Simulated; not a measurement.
Write a Python script for the program, Python API that makes a check of PAW against all-electron LAPW of HBr, space group P1. Settings (first run): LDA, PAW, the default cutoff (420 eV here), 6×4×4 k-points, Gaussian smearing of 0.1 eV.

```
H Br
1.0
     3.35378    0.00000    0.00000
     1.67689    4.03881    0.00000
     1.67689    0.00000    4.25440
H Br
1 1
Direct
  0.98347 0.00126 0.00347
  0.49296 0.99728 0.01125
```

`hbr.py`
```python
"""PAW against all-electron LAPW for HBr."""

import dft as az
import numpy as np

params = {
    "xc": "lda",
    "kgrid": (6, 4, 4),
    "smearing": "gaussian",
}


def count_gap(report):
    # lowest empty less highest filled band, counting bands; zero where they overlap
    return max(report.get("gap_by_band_count_ev") or 0.0, 0.0)


def main() -> None:
    vectors = np.array([
        [3.353776, 0.0, 0.0],
        [1.676888, 4.038815, 0.0],
        [1.676888, 0.0, 4.2544],
    ])
    cell = (
        az.Lattice.of(vectors)
        .atom("H", (0.983473, 0.001257, 0.003471))
        .atom("Br", (0.492958, 0.997276, 0.011254))
    )

    calculation = (
        cell.calculation()
        .functional(params["xc"])
        .kpoints(*params["kgrid"])  # sampling of the Brillouin zone
        .occupations(params["smearing"])  # fractional filling near the Fermi level
        .stress()  # positive in compression
        .forces()  # minus the gradient of the free energy
        .band_table()
    )
    variants = {
        "PAW": calculation.pseudopotentials("paw"),
        "LAPW": calculation.pseudopotentials("all_electron", lapw=True),
    }
    # totals differ by the cores that each treatment holds, so compare what does not depend on them
    rows = []
    for label, variant in variants.items():
        r = variant.run(threads=1, backend="cpu").report
        levels = np.array(r["eigenvalues_ev"][0]) - r["fermi_energy_ev"]
        print(label, "levels at the first k-point near E_F:", np.round(levels[np.abs(levels) < 5], 3))
        rows.append((label, r["n_electrons"], np.trace(r["stress_gpa"]) / 3, count_gap(r)))
    for row in rows:
        print("; ".join(f"{name} = {round(v, 4) if isinstance(v, float) else v}" for name, v in zip(["treatment", "electrons in bands", "P GPa", "gap by band count eV"], row)))


if __name__ == "__main__":
    main()
```

```console
$ python hbr.py
DeckWarning: basis.ecutwfc = 420 eV, auto-derived from the records' recommended cutoffs: set by H (normal level)
PAW levels at the first k-point near E_F: [-1.318 -1.173 -1.135  0.971  4.763]
LAPW levels at the first k-point near E_F: [-1.317 -1.176 -1.135  0.97   4.766]
treatment = PAW; electrons in bands = 8.0; P GPa = -0.7152; gap by band count eV = 1.6408
treatment = LAPW; electrons in bands = 26.0; P GPa = -0.7163; gap by band count eV = 1.6391
```
(Warnings from the package without file and line.)

PAW gives -0.715 GPa and LAPW -0.716 GPa, 0.001 GPa apart. They took 1.9 and 36.8 s of processor time.

What to keep in mind:
- Semilocal gaps usually lie well under measured ones.
- Within a few hundredths of an angstrom the cell has the higher group Cm; the lower one is a small distortion.
- In a crystal with a gap the Fermi level's place inside it depends on smearing and mesh.
- This cell is a computed structure, which may not be the phase found in nature.
- Gaps and levels are Kohn-Sham values on a finite set of k-points, without spin-orbit coupling.
- Pressure is positive in compression; the treatments may keep other shells as core, so totals and counts of electrons can differ.
- Run time: 39 s on 1 thread of Arm Neoverse V2, with other jobs on the host, peak memory 0.53 GiB.
